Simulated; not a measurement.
**Property card for SrSnO3**

All numbers below come from DFT PBE, scalar-relativistic, plane waves, PAW.

Settings: cutoff 420 eV, Γ-centred mesh 8×8×8 on the computed 5-atom cell, Gaussian smearing of 0.02 eV; no spin polarisation.

The structure is relaxed at this level of theory with its symmetry kept. Whether it is the stable form of this composition wasn't checked.

```xyz
5
Lattice="4.1067 0.0000 0.0000 0.0000 4.1067 0.0000 0.0000 0.0000 4.1067" Properties=species:S:1:pos:R:3 pbc="T T T"
Sr    2.0533    2.0533    2.0533
Sn    0.0000    0.0000    0.0000
O     2.0533    0.0000    0.0000
O     0.0000    2.0533    0.0000
O     0.0000    0.0000    2.0533
```

```
Space group                                                                                                                                 : Pm-3m (No. 221)
Volume per atom                                                                                                                             : 13.85 Å³
Formation energy from the elements' standard states (uncorrected)                                                                           : -2.148 eV/atom
Kohn–Sham band gap                                                                                                                          : 1.02 eV, indirect from R to Γ
Löwdin character of the top 1 eV of the valence band                                                                                        : O 2p 97 %
Löwdin character of the lowest 1 eV of the conduction band                                                                                  : Sn 5s 56 %, O 2s 23 %, O 2p 15 %
Electron masses at the edge by Cartesian direction of the standard setting (m_e; degenerate bands sorted by energy; no spin-orbit coupling) : x: 0.18; y: 0.18; z: 0.18
Hole masses at the edge by Cartesian direction of the standard setting (m_e; degenerate bands sorted by energy; no spin-orbit coupling)     : x: 13, 0.70, 0.70; y: 13, 0.70, 0.70; z: 13, 0.70, 0.70
Bulk modulus                                                                                                                                : 142 GPa
Its pressure derivative                                                                                                                     : 4.9
Electronic dielectric constant xx, yy, zz of the standard setting (independent particles)                                                   : 4.5, 4.5, 4.5
Bader charges (e)                                                                                                                           : Sr (1 in the cell) 1.61, Sn (1 in the cell) 2.48, O (3 in the cell) -1.36
```

Symmetry holds off the tilts and polar distortions that many cubic perovskites undergo.

Cost: 12 runs of about 3.9 core-minutes in all, on Intel Xeon Platinum 8259CL (Skylake/Cascade Lake) (shared hosts).